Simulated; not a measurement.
# SiTe2 (P-3m1) in the unnamed code: convergence with k mesh

Aim: find how far k mesh must go before the results for SiTe2 settle, at PBE. This setting moves, with any that are tied to it; all else stays.

Everything below comes from runs of the unnamed code. Logs are shortened: lines on timing, memory, paths and dates and some standing lists are left out, and cuts for length are marked.

### Step 1. The structure

It takes space group P-3m1 (No. 164, trigonal). The conventional cell has a = 3.800 Å, b = 3.800 Å, c = 7.079 Å, α = 90.00°, β = 90.00°, γ = 120.00°. Te (site symmetry 3m) is surrounded by 3 Si at 2.72 Å. Around Si (site symmetry -3m) lie 6 Te at 2.72 Å.

The cell comes from a database or a generator and needn't be the stable form of this composition.

### Step 2. With k mesh 3 × 3 × 1

input.yaml reads:

```yaml
crystal:
  lattice:
    - [3.8004703723, 0.0, 0.0]
    - [-1.9002351861, 3.2913038887, 0.0]
    - [0.0, 0.0, 7.0790864]
  atoms:
    - { symbol: Te, position: [0.6666666667, 0.3333333333, 0.2265916] }
    - { symbol: Te, position: [0.3333333333, 0.6666666667, 0.7734084] }
    - { symbol: Si, position: [0.0, 0.0, 0.0] }
hamiltonian:
  xc: pbe
  pseudopotentials: { kind: paw, source: jth }
kpoints:
  mp_grid: { grid: [3, 3, 1] }
scf:
  occupations: { method: fermi_dirac, width: 0.05 }
output:
  forces: true
  stress: true
  eigenvalues: true
```

Potentials or basis: JTH PAW.

Launch:

```console
$ dft run input.yaml --threads 2 --pin off --max-ram 5632MiB --backend cpu --events-out ev --progress --plain --runs-dir out
```

It took 3.4 s on 2 threads of AMD EPYC (Zen 3), shared host; peak memory 0.34 GiB.

What came out:

| Item | Value |
| --- | --- |
| Free energy | -10501.5373 eV |
| Pressure | 3.0 GPa |
| Largest force | 0.180 eV/Å |

### Step 3. With k mesh 3 × 3 × 2

input.yaml, as its differences from that of step 2:

```diff
@@ -13,3 +13,3 @@
 kpoints:
-  mp_grid: { grid: [3, 3, 1] }
+  mp_grid: { grid: [3, 3, 2] }
 scf:
```

Potentials or basis: JTH PAW.

Launch:

```console
$ dft run input.yaml --threads 2 --pin off --max-ram 5632MiB --backend cpu --events-out ev --progress --plain --runs-dir out
```

Run time: 3.8 s. Hardware: 2 threads of AMD EPYC (Zen 3), shared host; peak memory 0.34 GiB.

What came out:

```
Free energy   : -10501.6069 eV
Pressure      : 2.8 GPa
Largest force : 0.133 eV/Å
```

### Step 4. With k mesh 4 × 4 × 2

input.yaml, as its differences from that of step 3:

```diff
@@ -13,3 +13,3 @@
 kpoints:
-  mp_grid: { grid: [3, 3, 2] }
+  mp_grid: { grid: [4, 4, 2] }
 scf:
```

Launch:

```console
$ dft run input.yaml --threads 2 --pin off --max-ram 5632MiB --backend cpu --events-out ev --progress --plain --runs-dir out
```

Run time: 4.7 s. Hardware: 2 threads of AMD EPYC (Zen 3), shared host; peak memory 0.34 GiB.

What came out:

```yaml
Free_energy: -10502.3090 eV
Pressure: 1.3 GPa
Largest_force: 0.085 eV/Å
Band_gap_on_the_k_mesh: none (metal or under the smearing width)
```

### Step 5. With k mesh 5 × 5 × 2

input.yaml, as its differences from that of step 4:

```diff
@@ -13,3 +13,3 @@
 kpoints:
-  mp_grid: { grid: [4, 4, 2] }
+  mp_grid: { grid: [5, 5, 2] }
 scf:
```

Launch:

```console
$ dft run input.yaml --threads 2 --pin off --max-ram 5632MiB --backend cpu --events-out ev --progress --plain --runs-dir out
```

Wall time 4.6 s (2 threads of AMD EPYC (Zen 3), shared host); peak memory 0.34 GiB.

What came out:

```yaml
Free_energy: -10502.4406 eV
Pressure: 0.9 GPa
Largest_force: 0.270 eV/Å
Band_gap_on_the_k_mesh: none (metal or under the smearing width)
```

### Step 6. With k mesh 6 × 6 × 3

input.yaml, as its differences from that of step 5:

```diff
@@ -13,3 +13,3 @@
 kpoints:
-  mp_grid: { grid: [5, 5, 2] }
+  mp_grid: { grid: [6, 6, 3] }
 scf:
```

Potentials or basis: JTH PAW.

Launch:

```console
$ dft run input.yaml --threads 2 --pin off --max-ram 5632MiB --backend cpu --events-out ev --progress --plain --runs-dir out
```

Run time: 6.2 s. Hardware: 2 threads of AMD EPYC (Zen 3), shared host; peak memory 0.36 GiB.

The run converged. Its results:

```yaml
Free_energy: -10502.4623 eV
Pressure: 0.8 GPa
Largest_force: 0.225 eV/Å
Band_gap_on_the_k_mesh: none (metal or under the smearing width)
```

### Step 7. With k mesh 7 × 7 × 4

input.yaml, as its differences from that of step 6:

```diff
@@ -13,3 +13,3 @@
 kpoints:
-  mp_grid: { grid: [6, 6, 3] }
+  mp_grid: { grid: [7, 7, 4] }
 scf:
```

Launch:

```console
$ dft run input.yaml --threads 2 --pin off --max-ram 5632MiB --backend cpu --events-out ev --progress --plain --runs-dir out
```

Run time: 6.3 s. Hardware: 2 threads of AMD EPYC (Zen 3), shared host; peak memory 0.38 GiB.

The run converged. Its results:

| Quantity | Value |
| --- | --- |
| Free energy | -10502.4866 eV |
| Pressure | 0.7 GPa |
| Largest force | 0.204 eV/Å |
| Band gap on the k mesh | none (metal or under the smearing width) |

### Step 8. With k mesh 9 × 9 × 5

input.yaml, as its differences from that of step 7:

```diff
@@ -13,3 +13,3 @@
 kpoints:
-  mp_grid: { grid: [7, 7, 4] }
+  mp_grid: { grid: [9, 9, 5] }
 scf:
```

Launch:

```console
$ dft run input.yaml --threads 2 --pin off --max-ram 5632MiB --backend cpu --events-out ev --progress --plain --runs-dir out
```

Run time: 9.7 s. Hardware: 2 threads of AMD EPYC (Zen 3), shared host; peak memory 0.42 GiB.

Results (log left out):

| Quantity | Value |
| --- | --- |
| Free energy | -10502.4642 eV |
| Pressure | 0.8 GPa |
| Largest force | 0.222 eV/Å |
| Band gap on the k mesh | none (metal or under the smearing width) |

### Step 9. With k mesh 11 × 11 × 5

input.yaml, as its differences from that of step 8:

```diff
@@ -13,3 +13,3 @@
 kpoints:
-  mp_grid: { grid: [9, 9, 5] }
+  mp_grid: { grid: [11, 11, 5] }
 scf:
```

Potentials or basis: JTH PAW.

Launch:

```console
$ dft run input.yaml --threads 2 --pin off --max-ram 5632MiB --backend cpu --events-out ev --progress --plain --runs-dir out
```

Run time: 11 s. Hardware: 2 threads of AMD EPYC (Zen 3), shared host; peak memory 0.44 GiB.

The run converged. Its results:

| Item | Value |
| --- | --- |
| Free energy | -10502.4578 eV |
| Pressure | 0.8 GPa |
| Largest force | 0.247 eV/Å |
| Band gap on the k mesh | none (metal or under the smearing width) |

### Step 10. With k mesh 13 × 13 × 6

input.yaml, as its differences from that of step 9:

```diff
@@ -13,3 +13,3 @@
 kpoints:
-  mp_grid: { grid: [11, 11, 5] }
+  mp_grid: { grid: [13, 13, 6] }
 scf:
```

Potentials or basis: JTH PAW.

Launch:

```console
$ dft run input.yaml --threads 2 --pin off --max-ram 5632MiB --backend cpu --events-out ev --progress --plain --runs-dir out
```

Output:

```text
Warning: the checks of this Te dataset prove no rule for summing its radial tables, as where they were carried onto another mesh than they were made on, and Gregory's rule is taken, under which a leading mesh point left out moves its sums only by what lay on the interval it spanned. That does not make them correct, and they differ from Quantum ESPRESSO's on this file; a re-export a fraction of a mesh step off can move them. hamiltonian.pseudopotentials.radial_quadrature: simpson_from_first_knot sums it by `pw.x`'s rule; on a PAW file no value gives `pw.x`'s numbers. What more to know: hamiltonian.pseudopotentials.radial_quadrature, in the input reference
Warning: the checks of this Si dataset prove no rule for summing its radial tables, as where they were carried onto another mesh than they were made on, and Gregory's rule is taken, under which a leading mesh point left out moves its sums only by what lay on the interval it spanned. That does not make them correct, and they differ from Quantum ESPRESSO's on this file; a re-export a fraction of a mesh step off can move them. hamiltonian.pseudopotentials.radial_quadrature: simpson_from_first_knot sums it by `pw.x`'s rule; on a PAW file no value gives `pw.x`'s numbers. What more to know: hamiltonian.pseudopotentials.radial_quadrature, in the input reference
Warning: RAYON_NUM_THREADS=2 ignored (pool sized by the plan → 2); use --threads N
Engine: dft, x86_64-unknown-linux-gnu
Pseudopotentials: kind: paw
Pseudopotential: Te, paw, valence charge 6, recommended cutoff 540 eV (normal), Te.paw
Pseudopotential: Si, paw, valence charge 4, recommended cutoff 390 eV (normal), Si.paw
Functional definition: PBE
  parameter kappa = 0.804
  parameter beta = 0.06672455060314922
  exchange = pbe_x(kappa = kappa, mu = beta*pi^2/3)
  correlation = pbe_c(beta = beta)
Crystal: 3 atoms, lattice volume = 88.549 Å³
Basis set: ecut = 540 eV, 2529 PW (Γ), exchange–correlation on 72×72×144 points (8 copies of the dense FFT grid, shifted against one another)
Bands: 12, of which v1, the nominal top of the filled ones, is band 8 counted from 1 (7 counted from 0)
Symmetry: 12 space group operations
Space group: P-3m1 (ITA 164), of the structure as read, at distance tolerance 4.5e-5 Å
k-points: 112 of 1014
Non-local potential: Te, projectors of the file, l = 0: 2, l = 1: 2
Non-local potential: Si, projectors of the file, l = 0: 2, l = 1: 2
PAW form: soft (Blöchl's): semilocal exchange-correlation on the pseudo side does not see the compensation charge
PAW one-centre angular grid: Te, 110 points (default); XC on 64 Gauss nodes
PAW one-centre angular grid: Si, 110 points (default); XC on 97 of its mesh's 825 points in the sphere
Initial density: superposition of atomic densities (chi_scale 0.1, normalization cell, long waves kept (reshape's long-wave potential 0.03 eV rms))
Initial wavefunctions: pseudopotential atomic-orbital guess
Functional: x = pbe(κ = 0.804, μ = 0.2195149727645171), c = pbe(β = 0.06672455060314922)
SCF iter   1: F=—  HF=-10502.578340 eV  |F-HF|=—  |Δ(HF+E_count)|=         —  Δρ=2.08e-2  dr2=6.68e-1  ethr=3.10e-3  ⟨swp⟩=14.9  Hψ=17974  notcnv=0
preconditioner: auto → Kerker (q_TF=auto, 2.051 Å⁻¹)  [metal: Δε(μ)=0.019 eV  Ē_g=8.496 eV  σ=0.050 eV  W_gap=0.09  n_scr=10 (ndim 8)  ℏωp=15.8 eV  f_vac=0.002  D(μ)=1.19/eV (n_scr^D=2)]
SCF iter   2: F=—  HF=-10502.506830 eV  |F-HF|=—  |Δ(HF+E_count)|=   7.15e-2  Δρ=1.26e-2  dr2=2.72e-1  ethr=3.10e-3  ⟨swp⟩=1.1  Hψ=2256  notcnv=0
SCF iter   3: F=—  HF=-10502.453838 eV  |F-HF|=—  |Δ(HF+E_count)|=   5.30e-2  Δρ=1.57e-3  dr2=9.11e-3  ethr=1.70e-3  ⟨swp⟩=3.3  Hψ=2316  notcnv=0
SCF iter   4: F=—  HF=-10502.453775 eV  |F-HF|=—  |Δ(HF+E_count)|=   6.33e-5  Δρ=7.77e-4  dr2=2.22e-3  ethr=5.70e-5  ⟨swp⟩=2.7  Hψ=2528  notcnv=0
SCF iter   5: F=—  HF=-10502.454150 eV  |F-HF|=—  |Δ(HF+E_count)|=   3.75e-4  Δρ=2.24e-4  dr2=1.26e-4  ethr=1.39e-5  ⟨swp⟩=2.5  Hψ=2123  notcnv=0
SCF iter   6: F=—  HF=-10502.454258 eV  |F-HF|=—  |Δ(HF+E_count)|=   1.09e-4  Δρ=6.68e-5  dr2=1.04e-5  ethr=7.85e-7  ⟨swp⟩=2.8  Hψ=2575  notcnv=0
SCF iter   7: F=—  HF=-10502.454291 eV  |F-HF|=—  |Δ(HF+E_count)|=   3.23e-5  Δρ=1.85e-5  dr2=5.16e-7  ethr=6.49e-8  ⟨swp⟩=3.8  Hψ=2820  notcnv=0
SCF iter   8: F=-10502.454292 eV  HF=-10502.454292 eV  |F-HF|=9.68e-9  |Δ(HF+E_count)|=   8.00e-7  Δρ=3.42e-6  dr2=1.65e-8  ethr=6.25e-10  ⟨swp⟩=15.1  Hψ=13824  notcnv=0
SCF 1 converged in 8 iterations: F = -10502.454292 eV  dr2 = 1.65e-8
SCF converged after 8 iterations
Free energy (F): -10502.454292 eV
Harris-Foulkes:  -10502.454292 eV  (|F-HF|=9.68e-9)
Internal energy: -10502.444322 eV  (E = F + TS)
E sigma→0 (E₀):  -10502.449307 eV
Entropy (-TS):   -0.009970 eV (-3.323 meV/atom)
Fermi energy:    5.665375 eV
--- Per-component energies (eV) ---
  E_band       = 7.047235
  E_kinetic    = 173.898161
  E_local      = 17.897854  (includes V_loc(G=0)·N_el)
  E_nonlocal   = -123.790000
  E_hartree    = 76.653670
  E_xc         = -286.532078
  E_vxc        = -210.605477  (∫ρ·V_xc dr)
  E_paw        = -9838.751219  (= ΣΔE_a)
  E_vpaw       = -3.661521  (= ΣTr[D̂ρ^β])
  E_aug_tail   = 0.000029  (compensation charges beyond the density's cutoff)
  E_ewald      = -521.820738
  E_smearing   = -0.009970  (= −TS)
  E_closure    = 0.000000  (closes the sum)
  Σ components = -10502.454292   (vs F -10502.454292, Δ=0.00e0)
--- Forces (eV/Å), atoms counted from 1 ---
  atom   1  Te    -0.00000000     0.00000000     0.24656838
  atom   2  Te     0.00000000    -0.00000000    -0.24656838
  atom   3  Si     0.00000000     0.00000000     0.00000000
  max |Σ_I F_I| component: 9.25e-18 eV/Å
--- Stress (GPa, compression-positive) ---
        0.450604      -0.000000       0.000000
       -0.000000       0.450604       0.000000
        0.000000       0.000000       1.646184
  P = ⅓ Tr σ = 0.8491 GPa (8.491 kbar)
--- Band table (eV; the first three rows and the last of 112) ---
  k-point 0: bands = ["-7.7339", "-5.7694", "-0.6839", "4.7356", "5.0565", "5.0565", "5.6175", "5.6175", "6.6607", "8.8303", "9.0362", "9.0362"]
  k-point 1: bands = ["-7.7192", "-5.8133", "-0.5394", "4.2758", "5.0525", "5.0525", "5.6302", "5.6302", "6.9508", "8.7848", "9.0011", "9.0011"]
  k-point 2: bands = ["-7.6882", "-5.9003", "-0.2110", "3.5276", "5.0449", "5.0449", "5.6553", "5.6553", "7.3138", "8.7110", "8.9324", "8.9324"]
  k-point 111: bands = ["-5.0500", "-4.8423", "-2.4298", "0.8890", "1.1910", "1.5516", "4.4979", "4.7633", "6.7793", "8.8702", "9.4387", "9.8582"]
```

It took 18 s on 2 threads of AMD EPYC (Zen 3), shared host; peak memory 0.49 GiB.

Results:

```yaml
Free_energy: -10502.4543 eV
Pressure: 0.8 GPa
Largest_force: 0.247 eV/Å
Band_gap_on_the_k_mesh: none (metal or under the smearing width)
```

### Step 11. Summary

| k mesh | energy less the tightest run, at zero smearing (meV/atom) | pressure (GPa) | largest force (eV/Å) | SCF cycles | CPU time (s) | peak memory (GiB) |
| --- | --- | --- | --- | --- | --- | --- |
| 3 × 3 × 1 | 307.90 | 3.00 | 0.180 | 8 | 2.4 | 0.34 |
| 3 × 3 × 2 | 286.42 | 2.83 | 0.133 | 7 | 3 | 0.34 |
| 4 × 4 × 2 | 51.67 | 1.30 | 0.085 | 8 | 3.5 | 0.34 |
| 5 × 5 × 2 | 6.81 | 0.91 | 0.270 | 7 | 4 | 0.34 |
| 6 × 6 × 3 | -2.01 | 0.76 | 0.225 | 7 | 5.4 | 0.36 |
| 7 × 7 × 4 | -11.22 | 0.70 | 0.204 | 7 | 7.3 | 0.38 |
| 9 × 9 × 5 | -2.99 | 0.78 | 0.222 | 8 | 12 | 0.42 |
| 11 × 11 × 5 | -1.14 | 0.82 | 0.247 | 8 | 15 | 0.44 |
| 13 × 13 × 6 | 0.00 | 0.85 | 0.247 | 8 | 25 | 0.49 |

Against the tightest run, the pressure stays within 0.1 GPa from 9 × 9 × 5 on; the largest force stays within 0.005 eV/Å from 11 × 11 × 5 on. Not settled before the last step: the energy (to 1 meV/atom). Meshes of other sizes hit other points, so gaps and Fermi surfaces needn't settle smoothly. The tightest run that finished is the yardstick and may itself not be fully converged.

Caveats: this functional lacks dispersion, which binds the layers, so the pressure and a relaxed spacing across them are unreliable.
